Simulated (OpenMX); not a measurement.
# SiO2 (I-42d) in OpenMX: further runs

Runs on SiO2. Level: PBE. Tasks: band structure.

Program: OpenMX 3.8.5. These are calculated values, not measurements. Logs are shortened: lines on timing, memory, paths and dates and some standing lists are left out, and cuts for length are marked.

**1. Starting point**

It takes space group I-42d (No. 122, tetragonal). The conventional cell has a = 4.756 Å, b = 4.756 Å, c = 7.311 Å, α = 90.00°, β = 90.00°, γ = 90.00°. Si (site symmetry -4) has 4 O at 1.57 Å as nearest neighbours. O (site symmetry 2) is surrounded by 2 Si at 1.57 Å.

The cell comes from a database or a generator and needn't be the stable form of this composition.

**2. Band structure, PBE**

Contents of SiO2.dat:

```
System.CurrrentDirectory             ./
System.Name                          SiO2
DATA.PATH                            ./DFT_DATA13
level.of.stdout                      1
level.of.fileout                     0
Species.Number                       2
<Definition.of.Atomic.Species
  Si  Si7.0-s2p2d1           Si_PBE13
  O   O6.0-s2p2d1            O_PBE13
Definition.of.Atomic.Species>

Atoms.Number                         6
Atoms.SpeciesAndCoordinates.Unit     FRAC
<Atoms.SpeciesAndCoordinates
    1  Si    0.7500000000    0.2500000000    0.5000000000   2.000  2.000
    2  Si    0.0000000000    0.0000000000    0.0000000000   2.000  2.000
    3  O     0.8750000000    0.0282138700    0.6532138700   3.000  3.000
    4  O     0.7782138700    0.1250000000    0.1532138700   3.000  3.000
    5  O     0.9717861300    0.6250000000    0.8467861300   3.000  3.000
    6  O     0.3750000000    0.2217861300    0.3467861300   3.000  3.000
Atoms.SpeciesAndCoordinates>

Atoms.UnitVectors.Unit               Ang
<Atoms.UnitVectors
    -2.3781988442    2.3781988442    3.6556712422
     2.3781988442   -2.3781988442    3.6556712422
     2.3781988442    2.3781988442   -3.6556712422
Atoms.UnitVectors>

scf.XcType                           GGA-PBE
scf.SpinPolarization                 off
scf.ElectronicTemperature            580.226
scf.energycutoff                     400.0
scf.maxIter                          100
scf.EigenvalueSolver                 band
scf.Kgrid                            7 7 7
scf.Mixing.Type                      rmm-diisk
scf.Init.Mixing.Weight               0.05
scf.Min.Mixing.Weight                0.001
scf.Max.Mixing.Weight                0.3
scf.Mixing.History                   25
scf.Mixing.StartPulay                8
scf.criterion                        1.0e-8
scf.stress.tensor                    on
MD.Type                              nomd
Band.dispersion                      on
Band.Nkpath                          11
<Band.kpath
   11   0.000000  0.000000  0.000000    0.000000  0.000000  0.500000  G X
    5   0.000000  0.000000  0.500000   -0.211608  0.211608  0.500000  X Y
    5  -0.211608  0.211608  0.500000   -0.355804  0.355804  0.355804  Y S
   11  -0.355804  0.355804  0.355804    0.000000  0.000000  0.000000  S G
   10   0.000000  0.000000  0.000000    0.500000  0.500000 -0.500000  G Z
    5   0.500000  0.500000 -0.500000    0.355804  0.644196 -0.355804  Z S1
    6   0.355804  0.644196 -0.355804    0.000000  0.500000  0.000000  S1 N
    8   0.000000  0.500000  0.000000    0.250000  0.250000  0.250000  N P
    7   0.250000  0.250000  0.250000    0.500000  0.500000 -0.211608  P Y1
    7   0.500000  0.500000 -0.211608    0.500000  0.500000 -0.500000  Y1 Z
    5   0.000000  0.000000  0.500000    0.250000  0.250000  0.250000  X P
Band.kpath>
```

Potentials or basis: OpenMX 2013 PBE set, Si7.0-s2p2d1, O6.0-s2p2d1, grid cutoff 400 Ry.

The run is started by

```sh
openmx SiO2.dat -nt 1 > SiO2.std
```

SiO2.out:

```text
Required cutoff energy (Ryd) for 3D-grids = 400.0000
      Used cutoff energy (Ryd) for 3D-grids = 400.5890, 400.5890, 390.9271
  Num. of grids of a-, b-, and c-axes = 48, 48, 40

  Num.Grid1.    48
  Num.Grid2.    48
  Num.Grid3.    40

  Cell_Volume =    558.110198270372 (Bohr^3)
  GridVol     =      0.006055883228 (Bohr^3)
  Cell vectors (bohr) of the grid cell (gtv)
    gtv_a = -0.093628003373,  0.093628003373,  0.143921186502
    gtv_b =  0.093628003373, -0.093628003373,  0.143921186502
    gtv_c =  0.112353604047,  0.112353604047, -0.172705423802
    |gtv_a| =  0.195565114362
    |gtv_b| =  0.195565114362
    |gtv_c| =  0.234678137234

***********************************************************

***********************************************************
                  SCF history at MD= 1
***********************************************************

   SCF=   1  NormRD=  1.000000000000  Uele= -20.069647752600
   SCF=   2  NormRD=  3.894095243951  Uele= -19.717213428028
   SCF=   3  NormRD=  3.869135195261  Uele= -19.699230821286
   SCF=   4  NormRD=  1.962882034130  Uele= -18.331030551649
   SCF=   5  NormRD=  0.941208322681  Uele= -17.568856271267
   SCF=   6  NormRD=  0.611691260915  Uele= -17.338275659055
   SCF=   7  NormRD=  0.438073421382  Uele= -17.278117465505
   SCF=   8  NormRD=  0.315038789306  Uele= -17.268694398133
   SCF=   9  NormRD=  0.020386304538  Uele= -17.306860954595
   SCF=  10  NormRD=  0.004045756970  Uele= -17.292255243656
   SCF=  11  NormRD=  0.000270766898  Uele= -17.290623251605
   SCF=  12  NormRD=  0.000054165329  Uele= -17.290788077433
   SCF=  13  NormRD=  0.000009112156  Uele= -17.290781112337
   SCF=  14  NormRD=  0.000005985200  Uele= -17.290778871590
   SCF=  15  NormRD=  0.000000778437  Uele= -17.290778720267
   SCF=  16  NormRD=  0.000000055913  Uele= -17.290778496530
   SCF=  17  NormRD=  0.000000015249  Uele= -17.290778481736
   SCF=  18  NormRD=  0.000000000797  Uele= -17.290778475508

***********************************************************
        Total energy (Hartree) at MD = 1
***********************************************************

  Uele.        -17.290778475508

  Ukin.         51.840248960124
  UH0.        -946.337193072967
  UH1.           0.225847936077
  Una.         -63.434282426717
  Unl.          13.996533629157
  Uxc0.         -9.496271078718
  Uxc1.         -9.496271078718
  Ucore.       889.086597865757
  Uhub.          0.000000000000
  Ucs.           0.000000000000
  Uzs.           0.000000000000
  Uzo.           0.000000000000
  Uef.           0.000000000000
  UvdW           0.000000000000
  Utot.        -73.614789266007

  Note:
[... 19 lines left out ...]
  (see also PRB 72, 045121(2005) for the energy contributions)

  Chemical potential (Hartree)      -0.156250000000

***********************************************************
           Eigenvalues (Hartree) of SCF KS-eq.
***********************************************************

   Chemical Potential (Hatree) =  -0.15625000000000
   Number of States            =  32.00000000000000
   Eigenvalues
              Up-spin           Down-spin

   kloop=0
   k1=  -0.42857 k2=  -0.42857 k3=  -0.42857

    1   -0.98276829163698  -0.98276829163698
    2   -0.96632838267607  -0.96632838267607
    3   -0.92564769342998  -0.92564769342998
    4   -0.92558429843797  -0.92558429843797
    5   -0.57450188325970  -0.57450188325970
    6   -0.54420450990307  -0.54420450990307
[... 41 lines left out ...]
   21    0.15052035225645   0.15052035225645
   22    0.15587920624900   0.15587920624900
   [... 56 higher levels ...]

   [... 169 further k-points ...]

   kloop=171
   k1=   0.00000 k2=  -0.00000 k3=   0.00000

    1   -1.01113545050751  -1.01113545050751
    2   -0.92579707329877  -0.92579707329877
    3   -0.92396355288718  -0.92396355288718
    4   -0.92395740005137  -0.92395740005137
    5   -0.64047131025427  -0.64047131025427
    6   -0.50155575112263  -0.50155575112263
[... 14 lines left out ...]
   21    0.20225439016283   0.20225439016283
   22    0.20227629207338   0.20227629207338
   [... 56 higher levels ...]

***********************************************************
                   Mulliken populations
***********************************************************

  Total spin moment (muB)   0.000000000

                    Up spin      Down spin     Sum           Diff
      1   Si      1.463084565  1.463084565   2.926169130   0.000000000
      2   Si      1.463084564  1.463084564   2.926169128   0.000000000
      3    O      3.268418708  3.268418708   6.536837415   0.000000000
      4    O      3.268418707  3.268418707   6.536837414   0.000000000
      5    O      3.268496728  3.268496728   6.536993456   0.000000000
      6    O      3.268496729  3.268496729   6.536993457   0.000000000

 Sum of MulP: up   =    16.00000 down          =    16.00000
              total=    32.00000 ideal(neutral)=    32.00000

  Decomposed Mulliken populations

    1   Si          Up spin      Down spin     Sum           Diff
            multiple
  s           0    0.266627201  0.266627201   0.533254403   0.000000000
   sum over m      0.266627201  0.266627201   0.533254403   0.000000000
  s           1    0.051271048  0.051271048   0.102542095   0.000000000
   sum over m      0.051271048  0.051271048   0.102542095   0.000000000
   sum over m+mul  0.317898249  0.317898249   0.635796498   0.000000000
  px          0    0.180685720  0.180685720   0.361371440   0.000000000
  py          0    0.180661732  0.180661732   0.361323464   0.000000000
  pz          0    0.187596697  0.187596697   0.375193394   0.000000000
   sum over m      0.548944149  0.548944149   1.097888298   0.000000000
  px          1    0.039808657  0.039808657   0.079617314   0.000000000
  py          1    0.039797343  0.039797343   0.079594686   0.000000000
  pz          1    0.036299327  0.036299327   0.072598653   0.000000000
   sum over m      0.115905327  0.115905327   0.231810654   0.000000000
   sum over m+mul  0.664849476  0.664849476   1.329698951   0.000000000
[... 114 lines left out ...]
   sum over m      2.448544446  2.448544446   4.897088892   0.000000000
  px          1    0.001997935  0.001997935   0.003995870   0.000000000
  py          1   -0.007190680 -0.007190680  -0.014381360   0.000000000
  pz          1   -0.002789020 -0.002789020  -0.005578040   0.000000000
   sum over m     -0.007981765 -0.007981765  -0.015963530   0.000000000
   sum over m+mul  2.440562681  2.440562681   4.881125363   0.000000000
  d3z^2-r^2   0   -0.000188272 -0.000188272  -0.000376543   0.000000000
  dx^2-y^2    0    0.000983385  0.000983385   0.001966769   0.000000000
  dxy         0    0.001098931  0.001098931   0.002197862   0.000000000
  dxz         0    0.001106627  0.001106627   0.002213255   0.000000000
  dyz         0    0.001457747  0.001457747   0.002915493   0.000000000
   sum over m      0.004458418  0.004458418   0.008916836   0.000000000
   sum over m+mul  0.004458418  0.004458418   0.008916836   0.000000000

***********************************************************
       xyz-coordinates (Ang) and forces (Hartree/Bohr)
***********************************************************

<coordinates.forces
  6
    1    Si     0.00000   2.37820   1.82784   0.000067503595 -0.000144426123 -0.000016462518
    2    Si     0.00000   0.00000   0.00000  -0.000144394864  0.000067477409 -0.000016462731
    3     O    -0.46035   3.56730   0.91392  -0.035574464668  0.000116507667 -0.000065124054
    4     O    -1.18910   1.91785   2.74175   0.000116443573 -0.035574497681 -0.000065112177
    5     O     1.18910   2.83855   2.74175  -0.000136753115  0.035535855818  0.000252132163
    6     O     0.46035   1.18910   0.91392   0.035535893732 -0.000136689054  0.000252144153
coordinates.forces>

***********************************************************
       Fractional coordinates of the final structure
***********************************************************

     1     Si     0.75000000000000   0.25000000000000   0.50000000000000
     2     Si     0.00000000000000   0.00000000000000   0.00000000000000
     3      O     0.87500000000000   0.02821387000000   0.65321387000000
     4      O     0.77821387000000   0.12500000000000   0.15321387000000
     5      O     0.97178613000000   0.62500000000000   0.84678613000000
     6      O     0.37500000000000   0.22178613000000   0.34678613000000
```

Run time: 2 min. Hardware: 1 thread of Arm Neoverse V2, shared host; peak memory 0.79 GiB.

Results:

- Free energy: -2003.1605 eV
- Pressure: 25.4 GPa
- Largest force: 1.829 eV/Å
- Band gap on the k mesh: 6.91 eV, direct
- Band gap along the path: 6.91 eV, direct
- Mulliken charges: Si +1.07; O -0.54 e

Forces on the atoms (eV/Å):
```
Si   0.003 -0.007 -0.001
Si  -0.007  0.003 -0.001
O   -1.829  0.006 -0.003
O    0.006 -1.829 -0.003
O   -0.007  1.827  0.013
O    1.827 -0.007  0.013
```

Levels at the corners of the path, in eV from the valence-band top:
```csv
point,band 13,band 14,band 15,band 16,band 17,band 18,band 19,band 20
Γ,-1.85,-0.77,0.00,0.00,6.91,9.51,11.00,11.01
X,-1.20,-1.20,-0.46,-0.46,9.87,9.87,11.04,11.04
Y,-1.29,-1.29,-0.55,-0.55,10.20,10.20,10.85,10.85
S,-1.67,-1.30,-0.77,-0.28,9.97,10.15,10.38,10.90
Γ,-1.85,-0.77,0.00,0.00,6.91,9.51,11.00,11.01
Z,-1.72,-1.72,-0.34,-0.34,9.60,9.60,10.94,10.94
S1,-1.67,-1.30,-0.77,-0.28,9.97,10.15,10.38,10.90
N,-1.76,-0.92,-0.66,-0.15,9.43,9.61,10.81,10.89
P,-1.22,-1.22,-0.57,-0.57,10.35,10.35,10.42,10.42
Y1,-1.29,-1.29,-0.55,-0.55,10.20,10.20,10.85,10.85
Z|X,-1.72,-1.72,-0.34,-0.34,9.60,9.60,10.94,10.94
P,-1.22,-1.22,-0.57,-0.57,10.35,10.35,10.42,10.42
```

Caveat: Mulliken charges move with the basis; the basis of atomic orbitals isn't converged, which shifts pressures, moduli and gaps; forces of over 1 eV/Å show positions far from the minimum, so gaps and moduli don't describe the material at rest. Expect the measured gap to be larger: semilocal functionals such as PBE lack the derivative discontinuity.

**3. Band structure, PBE**

This run uses another cell than the first one, of 14.36 Å³/atom, 1.042 times its volume.

Changes to SiO2.dat since step 2:

```diff
@@ -24,5 +24,5 @@
 <Atoms.UnitVectors
-    -2.3781988442    2.3781988442    3.6556712422
-     2.3781988442   -2.3781988442    3.6556712422
-     2.3781988442    2.3781988442   -3.6556712422
+    -2.4277446534    2.4277446534    3.6556712422
+     2.4277446534   -2.4277446534    3.6556712422
+     2.4277446534    2.4277446534   -3.6556712422
 Atoms.UnitVectors>
@@ -48,13 +48,13 @@
 <Band.kpath
-   11   0.000000  0.000000  0.000000    0.000000  0.000000  0.500000  G X
-    5   0.000000  0.000000  0.500000   -0.211608  0.211608  0.500000  X Y
-    5  -0.211608  0.211608  0.500000   -0.355804  0.355804  0.355804  Y S
-   11  -0.355804  0.355804  0.355804    0.000000  0.000000  0.000000  S G
-   10   0.000000  0.000000  0.000000    0.500000  0.500000 -0.500000  G Z
-    5   0.500000  0.500000 -0.500000    0.355804  0.644196 -0.355804  Z S1
-    6   0.355804  0.644196 -0.355804    0.000000  0.500000  0.000000  S1 N
-    8   0.000000  0.500000  0.000000    0.250000  0.250000  0.250000  N P
-    7   0.250000  0.250000  0.250000    0.500000  0.500000 -0.211608  P Y1
-    7   0.500000  0.500000 -0.211608    0.500000  0.500000 -0.500000  Y1 Z
-    5   0.000000  0.000000  0.500000    0.250000  0.250000  0.250000  X P
+   11   0.000000  0.000000  0.000000    0.500000 -0.500000  0.000000  G X
+    5   0.500000 -0.500000  0.000000    0.500000 -0.500000  0.220517  X Y
+    4   0.500000 -0.500000  0.220517    0.360258 -0.360258  0.360258  Y S
+   11   0.360258 -0.360258  0.360258    0.000000  0.000000  0.000000  S G
+   11   0.000000  0.000000  0.000000    0.500000  0.500000 -0.500000  G Z
+    4   0.500000  0.500000 -0.500000    0.639742  0.360258 -0.360258  Z S1
+    6   0.639742  0.360258 -0.360258    0.500000  0.000000  0.000000  S1 N
+    8   0.500000  0.000000  0.000000    0.750000 -0.250000 -0.250000  N P
+    7   0.750000 -0.250000 -0.250000    0.779483  0.220517 -0.500000  P Y1
+    6   0.779483  0.220517 -0.500000    0.500000  0.500000 -0.500000  Y1 Z
+    5   0.500000 -0.500000  0.000000    0.750000 -0.250000 -0.250000  X P
 Band.kpath>
```

Potentials or basis: OpenMX 2013 PBE set, Si7.0-s2p2d1, O6.0-s2p2d1, grid cutoff 400 Ry.

The run is started by

```sh
openmx SiO2.dat -nt 1 > SiO2.std
```

It took 1.9 min on 1 thread of Arm Neoverse V2, shared host; peak memory 0.79 GiB.

It converged, with:

```yaml
Free_energy: -2003.6180 eV
Pressure: 16.1 GPa
Largest_force: 1.228 eV/Å
Band_gap_on_the_k_mesh: 6.68 eV, direct
Band_gap_along_the_path: 6.68 eV, direct
Mulliken_charges: Si +1.08; O -0.54 e
```

Forces in eV/Å, atoms in the order of the input:
```
Si   0.004 -0.007 -0.001
Si  -0.007  0.004  0.000
O   -1.208 -0.002 -0.007
O   -0.004 -1.228  0.011
O    0.019  1.212  0.002
O    1.189  0.020  0.001
```

Levels at the corners of the path, in eV from the valence-band top:
| point | band 12 | band 13 | band 14 | band 15 | band 16 | band 17 | band 18 | band 19 | band 20 | band 21 |
| --- | --- | --- | --- | --- | --- | --- | --- | --- | --- | --- |
| Γ | -1.80 | -1.76 | -0.75 | 0.00 | 0.00 | 6.68 | 9.24 | 10.72 | 10.72 | 12.71 |
| X | -2.30 | -1.13 | -1.13 | -0.43 | -0.43 | 9.65 | 9.66 | 10.73 | 10.73 | 11.96 |
| Y | -2.14 | -1.23 | -1.23 | -0.53 | -0.53 | 10.00 | 10.00 | 10.44 | 10.44 | 11.46 |
| S | -1.76 | -1.60 | -1.26 | -0.74 | -0.29 | 9.66 | 9.97 | 10.13 | 10.63 | 11.83 |
| Γ | -1.80 | -1.76 | -0.75 | 0.00 | 0.00 | 6.68 | 9.24 | 10.72 | 10.72 | 12.71 |
| Z | -2.33 | -1.65 | -1.65 | -0.36 | -0.36 | 9.41 | 9.41 | 10.67 | 10.67 | 12.78 |
| S1 | -1.76 | -1.60 | -1.26 | -0.74 | -0.29 | 9.66 | 9.97 | 10.13 | 10.63 | 11.83 |
| N | -1.83 | -1.68 | -0.89 | -0.61 | -0.15 | 8.99 | 9.53 | 10.59 | 10.59 | 11.75 |
| P | -2.07 | -1.16 | -1.16 | -0.54 | -0.54 | 9.99 | 9.99 | 10.32 | 10.32 | 11.72 |
| Y1 | -2.14 | -1.23 | -1.23 | -0.53 | -0.53 | 10.00 | 10.00 | 10.44 | 10.44 | 11.46 |
| Z|X | -2.33 | -1.65 | -1.65 | -0.36 | -0.36 | 9.41 | 9.41 | 10.67 | 10.67 | 12.78 |
| P | -2.07 | -1.16 | -1.16 | -0.54 | -0.54 | 9.99 | 9.99 | 10.32 | 10.32 | 11.72 |

Caveat: Mulliken charges move with the basis; the basis of atomic orbitals isn't converged, which shifts pressures, moduli and gaps; forces of over 1 eV/Å show positions far from the minimum, so gaps and moduli don't describe the material at rest.

(Part 1 of 2 ends here.)
